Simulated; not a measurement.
CdO, 4 atoms in the cell. Symmetry: P6_3mc, No. 186, hexagonal system. The conventional cell has a = 3.644 Å, b = 3.644 Å, c = 5.728 Å, α = 90.00°, β = 90.00°, γ = 120.00°. Around Cd (site symmetry 3m) lie 4 O at 2.20 to 2.22 Å. O (site symmetry 3m) has 4 Cd at 2.20 to 2.22 Å as nearest neighbours. Measurements of this composition are mostly on another form, of space group No. 225.

| Property | Result |
| --- | --- |
| Program | unnamed code |
| Task | relaxation of cell and atoms |
| Functional | PBE |
| Potentials or basis | built-in PAW |
| Cutoff | 420 eV (not typed: the program's choice for these potentials) |
| k mesh | 8 × 8 × 5 |
| Occupations | fermi-dirac, width 0.05 eV |
| Spin | no spin polarisation |
| Target pressure | 10 GPa |
| Target pressure (GPa) | 10 |

Potentials or basis: built-in PAW.

Launch:

```bash
$ dft run input.yaml --threads 2 --pin off --max-ram 5632MiB --backend cpu --events-out ev --progress --plain --runs-dir out
```

Hardware: 2 threads of Arm Neoverse V2 (shared host).

Task: How long does it take, and how much memory?

Result: Wall time 32 s on 2 threads of Arm Neoverse V2 (shared host), peak memory 0.39 GiB. Counts: scf iterations 87, plane waves 1143, k points 30, bands 32, ion steps 13.
